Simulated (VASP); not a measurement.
## SrTe: electric field gradients with PBE

The system is SrTe.

```xyz
2
Lattice="0.0000 3.3558 3.3558 3.3558 0.0000 3.3558 3.3558 3.3558 0.0000" Properties=species:S:1:pos:R:3 pbc="T T T"
Sr    0.0000    0.0000    0.0000
Te    3.4020    3.4020    3.4020
```

The cell comes from a database or a generator and needn't be the stable form of this composition.

The cell isn't the ideal one: atom 2 (Te) moved by [0.046188, 0.046188, 0.046188] A, PAW files.

| Quantity | Value |
| --- | --- |
| Program | VASP 6.6.1 |
| Task | electric field gradients |
| Functional | PBE |
| Potentials or basis | VASP PAW PBE potentials, release 64 (Sr_sv, Te) |
| Cutoff | 520 eV |
| k mesh | 7 × 7 × 7 |
| Occupations | fermi-dirac, width 0.01 eV |
| Spin | no spin polarisation |
| Dipole correction | no |
| Further INCAR settings | ALGO = Fast; EDIFF = 1e-08; NBANDS = 15 |

```yaml
Pressure: 0.3 GPa
Largest_force: 0.192 eV/Å
Band_gap_on_the_k_mesh: 1.82 eV, indirect (least direct gap 2.53 eV)
```

Forces in eV/Å, atoms in the order of the input:
```
Sr   0.111  0.111  0.111
Te  -0.111 -0.111 -0.111
```

Levels at points of the mesh, in eV from the valence-band top:
| k point | band 6 | band 7 | band 8 | band 9 | band 10 | band 11 |
| --- | --- | --- | --- | --- | --- | --- |
| (0.00, 0.00, 0.00) | 0.00 | 0.00 | 0.00 | 2.76 | 3.30 | 3.30 |

Electric field gradients, principal values (V/Å²):
```tsv
atom	Vxx	Vyy	Vzz
1 Sr	-0.368	-0.368	0.736
2 Te	-0.373	-0.373	0.747
```

Wall time 46 s on 1 thread of Intel(R) Xeon(R) Platinum 8488C (Sapphire Rapids), with other jobs on the host, peak memory 0.23 GiB.

Caveat: spin-orbit coupling is left out, which moves the levels of the heavy elements; an odd mesh through Γ misses points on the zone boundary, where band edges often lie.
